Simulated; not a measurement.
# MnPt3 (Pm-3m): a series of runs

One crystal, MnPt3, is run at these levels: PBEsol; tasks: single point, equation of state.

All numbers are computed with an electronic-structure code; they aren't measurements. Logs are shortened: lines on timing, memory, paths and dates and some standing lists are left out, and cuts for length are marked.

**1. Starting point**

The structure is cubic, space group Pm-3m (No. 221). The conventional cell has a = 3.900 Å, b = 3.900 Å, c = 3.900 Å, α = 90.00°, β = 90.00°, γ = 90.00°. Around Pt (site symmetry 4/mmm) lie 8 Pt at 2.76 Å and 4 Mn at 2.76 Å. Mn (site symmetry m-3m) has 12 Pt at 2.76 Å as nearest neighbours.

**2. Single point, PBEsol, collinear spin, ferromagnetic start, 13.94 Å³/atom (volume scaled by 0.94)**

File input.yaml:

```yaml
crystal:
  lattice:
    - [3.820385824, 0.0, 0.0]
    - [0.0, 3.820385824, 0.0]
    - [0.0, 0.0, 3.820385824]
  atoms:
    - { symbol: Pt, position: [0.5, 0.5, 0.0] }
    - { symbol: Pt, position: [0.5, 0.0, 0.5] }
    - { symbol: Pt, position: [0.0, 0.5, 0.5] }
    - { symbol: Mn, position: [0.0, 0.0, 0.0], spin: 4.0 }
hamiltonian:
  xc: pbesol
  pseudopotentials: { kind: paw }
magnetization:
  spin_polarized: true
kpoints:
  mp_grid: { grid: [7, 7, 7] }
scf:
  occupations: { method: fermi_dirac, width: 0.05 }
output:
  forces: true
  stress: true
  eigenvalues: true
```

Potentials or basis: built-in PAW.

The run is started by

```sh
$ dft run input.yaml --threads 2 --pin off --max-ram 5632MiB --backend cpu --events-out ev --progress --plain --runs-dir out
```

What it wrote:

```text
Warning: RAYON_NUM_THREADS=2 ignored (pool sized by the plan → 2); use --threads N
Engine: dft, x86_64-unknown-linux-gnu
Pseudopotentials: kind: paw
Pseudopotential: Pt, paw, valence charge 18, recommended cutoff 420 eV (normal), Pt.paw
Pseudopotential: Mn, paw, valence charge 15, recommended cutoff 420 eV (normal), Mn.paw
Functional definition: PBEsol
  exchange = pbesol_x
  correlation = pbesol_c
Crystal: 4 atoms, lattice volume = 55.760 Å³
Basis set: ecut = 420 eV, 1045 PW (Γ), exchange–correlation on 54×54×54 points (8 copies of the dense FFT grid, shifted against one another)
Bands: 44, of which v1, the nominal top of the filled ones, is band 35 counted from 1 (34 counted from 0)
Symmetry: 48 space group operations
Space group: Pm-3m (ITA 221), of the structure as read, at distance tolerance 3.8e-5 Å
Magnetic group: BNS 221.92 (UNI 1594), of the structure as read, at distance tolerance 3.8e-5 Å
k-points: 20 of 343
Non-local potential: Pt, projectors of the file, l = 0: 3, l = 1: 2, l = 2: 2, l = 3: 1
Non-local potential: Mn, projectors of the file, l = 0: 3, l = 1: 2, l = 2: 3, l = 3: 1
PAW form: soft (Blöchl's): semilocal exchange-correlation on the pseudo side does not see the compensation charge
PAW frozen core: Pt, regenerated for the run's functional, and the local potential with it (the file was generated under x = pbe(κ = 0.804, μ = 0.2195149727645171), c = pbe(β = 0.06672455060314922))
PAW frozen core: Mn, regenerated for the run's functional, and the local potential with it (the file was generated under x = pbe(κ = 0.804, μ = 0.2195149727645171), c = pbe(β = 0.06672455060314922))
PAW one-centre angular grid: Pt, 590 points (default); XC on 64 Gauss nodes
PAW one-centre angular grid: Mn, 590 points (default); XC on 64 Gauss nodes
Initial density: superposition of atomic densities (chi_scale 0.1, normalization cell, long waves kept (reshape's long-wave potential 0.00 eV rms))
Starting moments: Σ|m| = 4 μB on 1 of 4 sites
Initial wavefunctions: pseudopotential atomic-orbital guess
Functional: x = pbesol(κ = 0.804, μ = 0.12345679012345678), c = pbesol(β = 0.046)
SCF iter   1: F=—  HF=-41024.015319 eV  |F-HF|=—  |Δ(HF+E_count)|=         —  Δρ=1.11e-1 (↑7.99e-2 ↓1.11e-1)  dr2=2.95e1  dr2_m=1.52e-1  M=3.933 μB ∫|m|=3.990 μB  β_m=0.30  ethr=3.10e-3  ⟨swp⟩=6.0  Hψ=5849  notcnv=0  defer=3
[... 12 lines left out ...]
SCF iter  11: F=—  HF=-41021.407334 eV  |F-HF|=—  |Δ(HF+E_count)|=   1.38e-8  Δρ=2.09e-6 (↑2.09e-6 ↓1.34e-6)  dr2=4.25e-9  dr2_m=3.46e-10  M=4.170 μB ∫|m|=4.345 μB  β_m=0.96  ethr=2.10e-10  ⟨swp⟩=1.7  Hψ=1977  notcnv=0  defer=97
SCF iter  12: F=-41021.407334 eV  HF=-41021.407334 eV  |F-HF|=5.09e-11  |Δ(HF+E_count)|=  6.26e-10  Δρ=2.61e-7 (↑2.61e-7 ↓2.22e-7)  dr2=6.07e-11  dr2_m=1.31e-11  M=4.170 μB ∫|m|=4.345 μB  ethr=6.16e-12  ⟨swp⟩=7.5  Hψ=6242  notcnv=0
SCF 1 converged in 12 iterations: F = -41021.407334 eV  dr2 = 6.07e-11
SCF converged after 12 iterations
Magnetization: 4.1699 μB (36.5849 up, 32.4151 down)
Absolute magnetization: 4.3469 μB (∫|ρ↑−ρ↓|, with the PAW one-centre terms)
Spin contamination: 0.1874 ħ² per cell (⟨S²⟩ above its minimum at these occupations)
Per-site moments (μB) at R_I (Å): [(0.16897137800263887, 1.1143360481959845), (0.16897137800263853, 1.1143360481959845), (0.16897137800263853, 1.1143360481959845), (3.625338675890298, 1.1143360481959845)]
Free energy (F): -41021.407334 eV
Harris-Foulkes:  -41021.407334 eV  (|F-HF|=5.09e-11)
Internal energy: -41021.382881 eV  (E = F + TS)
E sigma→0 (E₀):  -41021.395108 eV
Entropy (-TS):   -0.024453 eV (-6.113 meV/atom)
Fermi energy:    23.122761 eV
--- Per-component energies (eV) ---
  E_band       = -534.007197
  E_kinetic    = 2224.016919
  E_local      = -5956.652772  (includes V_loc(G=0)·N_el)
  E_nonlocal   = 855.278625
  E_hartree    = 2287.936461
  E_xc         = -897.336157
  E_vxc        = -1056.861604  (∫ρ·V_xc dr)
  E_paw        = -29222.572200  (= ΣΔE_a)
  E_vpaw       = -1175.661432  (= ΣTr[D̂ρ^β])
  E_aug_tail   = 0.000477  (compensation charges beyond the density's cutoff)
  E_ewald      = -10313.084828
  E_core_change = 1.030594  (= ΣΔE_core)
  E_smearing   = -0.024453  (= −TS)
  E_closure    = -0.000000  (closes the sum)
  Σ components = -41021.407334   (vs F -41021.407334, Δ=0.00e0)
--- Forces (eV/Å), atoms counted from 1 ---
  atom   1  Pt     0.00000000    -0.00000000    -0.00000000
  atom   2  Pt     0.00000000    -0.00000000    -0.00000000
  atom   3  Pt     0.00000000     0.00000000     0.00000000
  atom   4  Mn    -0.00000000     0.00000000     0.00000000
  max |Σ_I F_I| component: 1.05e-28 eV/Å
--- Stress (GPa, compression-positive) ---
       11.664602       0.000000       0.000000
       -0.000000      11.664602       0.000000
        0.000000       0.000000      11.664602
  P = ⅓ Tr σ = 11.6646 GPa (116.646 kbar)
--- Band table (eV; the first three rows and the last of 40) ---
  k-point 0 ↑: bands = ["-75.6991", "-75.6503", "-75.6503", "-57.6213", "-30.1173", "-30.1173", "-30.1173", "-29.8199", "-29.8199", "-29.8199", "-29.6918", "-29.6918", "-29.6918", "-26.4885", "-26.4885", "-26.4885", "12.6135", "15.3880", "16.0977", "16.0977", "16.2949", "16.2949", "16.2949", "19.4421", "19.4421", "19.4421", "21.4086", "21.4086", "22.7460", "22.7460", "23.0076", "23.0076", "23.0076", "23.2273", "23.7317", "23.7317", "23.7317", "24.7209", "24.7209", "24.7209", "32.0912", "32.0912", "33.9645", "34.2704"]
  k-point 1 ↑: bands = ["-75.6970", "-75.6524", "-75.6503", "-57.6213", "-30.1055", "-30.1055", "-30.0972", "-29.8235", "-29.8235", "-29.8209", "-29.7135", "-29.7000", "-29.7000", "-26.4905", "-26.4893", "-26.4893", "12.8939", "15.5725", "16.1843", "16.3248", "16.3987", "16.4674", "16.4674", "19.2737", "19.5557", "19.5557", "21.2267", "21.4723", "22.0629", "22.0629", "22.4743", "22.6159", "22.9791", "23.0054", "23.0395", "23.0395", "23.5695", "23.7324", "26.1946", "26.1946", "31.9010", "32.1255", "34.3534", "34.3534"]
  k-point 2 ↑: bands = ["-75.6912", "-75.6582", "-75.6503", "-57.6213", "-30.0753", "-30.0753", "-30.0406", "-29.8356", "-29.8356", "-29.8230", "-29.7737", "-29.7179", "-29.7179", "-26.4951", "-26.4910", "-26.4910", "13.6832", "16.0253", "16.3706", "16.6840", "16.9389", "16.9750", "16.9750", "18.8472", "19.8268", "19.8268", "20.5963", "20.5963", "20.7141", "21.5376", "21.6498", "21.8414", "21.9824", "22.2504", "22.2504", "22.6022", "23.0010", "23.7342", "28.2061", "28.2061", "31.4838", "31.4937", "33.6211", "33.6211"]
  k-point 19 ↓: bands = ["-75.5571", "-75.5547", "-75.5547", "-53.6854", "-30.1438", "-29.8970", "-29.8956", "-29.8956", "-29.6273", "-29.6273", "-29.5457", "-29.5457", "-29.5443", "-22.6350", "-22.6341", "-22.6341", "15.7799", "15.9977", "15.9977", "16.1395", "18.8676", "18.8676", "19.0869", "19.6237", "20.0437", "20.0437", "20.7491", "20.7491", "21.5834", "21.7869", "21.7869", "22.4718", "23.3906", "23.9819", "23.9819", "24.9999", "24.9999", "25.4839", "25.5508", "25.5508", "29.5585", "29.5585", "30.2268", "32.2301"]
```

It took 7.6 s on 2 threads of Intel Xeon at 2.70GHz, shared host; peak memory 0.44 GiB.

Results:

* Free energy: -41021.4073 eV
* Pressure: 11.7 GPa
* Band gap on the k mesh: none (metal or under the smearing width)
* Net moment: 4.17 μB per cell
* Absolute moment: 4.35 μB per cell
* Site moments: Pt +0.17; Mn +3.63 μB

Caveat: the PAW data sets come from PBE, with cores solved anew for the run's functional, which leaves a small shift of forces and pressure.

**3. Single point, PBEsol, collinear spin, ferromagnetic start, 14.24 Å³/atom (volume scaled by 0.96)**

Changes to input.yaml since step 2:

```diff
@@ -2,5 +2,5 @@
   lattice:
-    - [3.820385824, 0.0, 0.0]
-    - [0.0, 3.820385824, 0.0]
-    - [0.0, 0.0, 3.820385824]
+    - [3.847290836, 0.0, 0.0]
+    - [0.0, 3.847290836, 0.0]
+    - [0.0, 0.0, 3.847290836]
   atoms:
```

Potentials or basis: built-in PAW.

The run is started by

```sh
$ dft run input.yaml --threads 2 --pin off --max-ram 5632MiB --backend cpu --events-out ev --progress --plain --runs-dir out
```

Wall time 7.1 s (2 threads of Intel Xeon at 2.70GHz, shared host); peak memory 0.44 GiB.

The run converged. Its results:

```
Free energy            : -41021.4702 eV
Pressure               : 5.4 GPa
Band gap on the k mesh : none (metal or under the smearing width)
Net moment             : 4.19 μB per cell
Absolute moment        : 4.37 μB per cell
Site moments           : Pt +0.16; Mn +3.67 μB
```

Caveat: the PAW data sets come from PBE, with cores solved anew for the run's functional, which leaves a small shift of forces and pressure.

**4. Single point, PBEsol, collinear spin, ferromagnetic start, 14.53 Å³/atom (volume scaled by 0.98)**

Changes to input.yaml since step 3:

```diff
@@ -2,5 +2,5 @@
   lattice:
-    - [3.847290836, 0.0, 0.0]
-    - [0.0, 3.847290836, 0.0]
-    - [0.0, 0.0, 3.847290836]
+    - [3.8738247147, 0.0, 0.0]
+    - [0.0, 3.8738247147, 0.0]
+    - [0.0, 0.0, 3.8738247147]
   atoms:
```

The run is started by

```sh
$ dft run input.yaml --threads 2 --pin off --max-ram 5632MiB --backend cpu --events-out ev --progress --plain --runs-dir out
```

Run time: 8.6 s. Hardware: 2 threads of Intel Xeon at 2.70GHz, shared host; peak memory 0.44 GiB.

It converged, with:

```yaml
Free_energy: -41021.4898 eV
Pressure: 0.0 GPa
Band_gap_on_the_k_mesh: none (metal or under the smearing width)
Net_moment: 4.20 μB per cell
Absolute_moment: 4.40 μB per cell
Site_moments: Pt +0.16; Mn +3.70 μB
```

Caveat: the PAW data sets come from PBE, with cores solved anew for the run's functional, which leaves a small shift of forces and pressure.

**5. Single point, PBEsol, collinear spin, ferromagnetic start, 14.83 Å³/atom**

Changes to input.yaml since step 4:

```diff
@@ -2,5 +2,5 @@
   lattice:
-    - [3.8738247147, 0.0, 0.0]
-    - [0.0, 3.8738247147, 0.0]
-    - [0.0, 0.0, 3.8738247147]
+    - [3.9, 0.0, 0.0]
+    - [0.0, 3.9, 0.0]
+    - [0.0, 0.0, 3.9]
   atoms:
```

The run is started by

```sh
$ dft run input.yaml --threads 2 --pin off --max-ram 5632MiB --backend cpu --events-out ev --progress --plain --runs-dir out
```

Run time: 7.3 s. Hardware: 2 threads of Intel Xeon at 2.70GHz, shared host; peak memory 0.44 GiB.

The run converged. Its results:

```
Free energy            : -41021.4711 eV
Pressure               : -4.9 GPa
Band gap on the k mesh : none (metal or under the smearing width)
Net moment             : 4.21 μB per cell
Absolute moment        : 4.42 μB per cell
Site moments           : Pt +0.15; Mn +3.74 μB
```

Caveat: the PAW data sets come from PBE, with cores solved anew for the run's functional, which leaves a small shift of forces and pressure.

**6. Single point, PBEsol, collinear spin, ferromagnetic start, 15.13 Å³/atom (volume scaled by 1.02)**

Changes to input.yaml since step 5:

```diff
@@ -2,5 +2,5 @@
   lattice:
-    - [3.9, 0.0, 0.0]
-    - [0.0, 3.9, 0.0]
-    - [0.0, 0.0, 3.9]
+    - [3.9258285673, 0.0, 0.0]
+    - [0.0, 3.9258285673, 0.0]
+    - [0.0, 0.0, 3.9258285673]
   atoms:
```

Potentials or basis: built-in PAW.

The run is started by

```sh
$ dft run input.yaml --threads 2 --pin off --max-ram 5632MiB --backend cpu --events-out ev --progress --plain --runs-dir out
```

Wall time 7.5 s (2 threads of Intel Xeon at 2.70GHz, shared host); peak memory 0.45 GiB.

The run converged. Its results:

```
Free energy            : -41021.4188 eV
Pressure               : -9.1 GPa
Band gap on the k mesh : none (metal or under the smearing width)
Net moment             : 4.21 μB per cell
Absolute moment        : 4.44 μB per cell
Site moments           : Pt +0.14; Mn +3.77 μB
```

Caveat: the PAW data sets come from PBE, with cores solved anew for the run's functional, which leaves a small shift of forces and pressure.

**7. Single point, PBEsol, collinear spin, ferromagnetic start, 15.42 Å³/atom (volume scaled by 1.04)**

Changes to input.yaml since step 6:

```diff
@@ -2,5 +2,5 @@
   lattice:
-    - [3.9258285673, 0.0, 0.0]
-    - [0.0, 3.9258285673, 0.0]
-    - [0.0, 0.0, 3.9258285673]
+    - [3.9513216749, 0.0, 0.0]
+    - [0.0, 3.9513216749, 0.0]
+    - [0.0, 0.0, 3.9513216749]
   atoms:
```

The run is started by

```sh
$ dft run input.yaml --threads 2 --pin off --max-ram 5632MiB --backend cpu --events-out ev --progress --plain --runs-dir out
```

Run time: 8.2 s. Hardware: 2 threads of Intel Xeon at 2.70GHz, shared host; peak memory 0.45 GiB.

The run converged. Its results:

| Item | Value |
| --- | --- |
| Free energy | -41021.3370 eV |
| Pressure | -12.9 GPa |
| Band gap on the k mesh | none (metal or under the smearing width) |
| Net moment | 4.22 μB per cell |
| Absolute moment | 4.46 μB per cell |
| Site moments | Pt +0.13; Mn +3.81 μB |

Caveat: the PAW data sets come from PBE, with cores solved anew for the run's functional, which leaves a small shift of forces and pressure.

**8. Single point, PBEsol, collinear spin, ferromagnetic start, 15.72 Å³/atom (volume scaled by 1.06)**

Changes to input.yaml since step 7:

```diff
@@ -2,5 +2,5 @@
   lattice:
-    - [3.9513216749, 0.0, 0.0]
-    - [0.0, 3.9513216749, 0.0]
-    - [0.0, 0.0, 3.9513216749]
+    - [3.9764900074, 0.0, 0.0]
+    - [0.0, 3.9764900074, 0.0]
+    - [0.0, 0.0, 3.9764900074]
   atoms:
@@ -23 +23,5 @@
   eigenvalues: true
+  write_density: true
+  write_potential: true
+  elf: true
+  volumetric_format: npy
```

The run is started by

```sh
$ dft run input.yaml --threads 2 --pin off --max-ram 5632MiB --backend cpu --events-out ev --progress --plain --runs-dir out
```

Wall time 9.2 s (2 threads of Intel Xeon at 2.70GHz, shared host); peak memory 0.45 GiB.

The run converged. Its results:

| Property | Result |
| --- | --- |
| Free energy | -41021.2293 eV |
| Pressure | -16.2 GPa |
| Band gap on the k mesh | none (metal or under the smearing width) |
| Net moment | 4.22 μB per cell |
| Absolute moment | 4.47 μB per cell |
| Site moments | Pt +0.13; Mn +3.84 μB |

Caveat: the PAW data sets come from PBE, with cores solved anew for the run's functional, which leaves a small shift of forces and pressure.

**9. Equation of state, PBEsol, collinear spin, ferromagnetic start**

Potentials or basis: built-in PAW.

This step only gathers the single runs of the series.

Results:

| Quantity | Value |
| --- | --- |
| Equilibrium volume | 14.53 Å³/atom |
| Bulk modulus | 253 GPa |
| Pressure derivative of the bulk modulus | 5.3 |

Energy against volume, from the lowest point:
```csv
volume (Å³/atom),energy (meV/atom)
13.940,20.60
14.237,4.88
14.533,0.00
14.830,4.66
15.126,17.73
15.423,38.18
15.720,65.12
```
